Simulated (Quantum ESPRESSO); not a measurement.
The system is InAs.

```
CELL_PARAMETERS angstrom
4.31140 0.00000 0.00000
-2.15570 3.73378 0.00000
0.00000 0.00000 7.08879
ATOMIC_POSITIONS crystal
In 0.33333 0.66667 0.00059
In 0.66667 0.33333 0.50059
As 0.33333 0.66667 0.37491
As 0.66667 0.33333 0.87491
```

Measurements of this composition are mostly on another form, of space group No. 216.

Base run:

```yaml
Program: Quantum ESPRESSO 7.5
Functional: PBE
Potentials_or_basis: PseudoDojo 0.4.1 SR PBE standard
Cutoff: 1143 eV
Density_cutoff: 4572 eV
k_mesh: 7 × 7 × 4
Occupations: fermi-dirac, width 0.05 eV
Spin: no spin polarisation
```

Its results: band gap on the k mesh none (metal or under the smearing width); pressure 2.0 GPa.

**Question.** The run is repeated on the same cell with these changes: functional from PBE to LDA; potentials or basis from PseudoDojo 0.4.1 SR PBE standard to PseudoDojo 0.4.1 SR LDA standard; cutoff from 1143 eV to 1088 eV; density cutoff from 4572 eV to 4354 eV. What comes out?

**Answer.** Band gap on the k mesh none (metal or under the smearing width); pressure -2.5 GPa.

Caveats: spin-orbit coupling is left out, which moves the levels of the heavy elements; this crystal is a semiconductor, whose small gap the functional closes, so the metal is an error of the method.

Wall time of the runs with 4 atoms in the input: LDA band structure, 3.8 min; PBE band structure, 4.1 min. They ran on one thread of Intel Xeon 6975P-C (Granite Rapids). This isn't a like-for-like benchmark. The hosts were shared with other jobs.
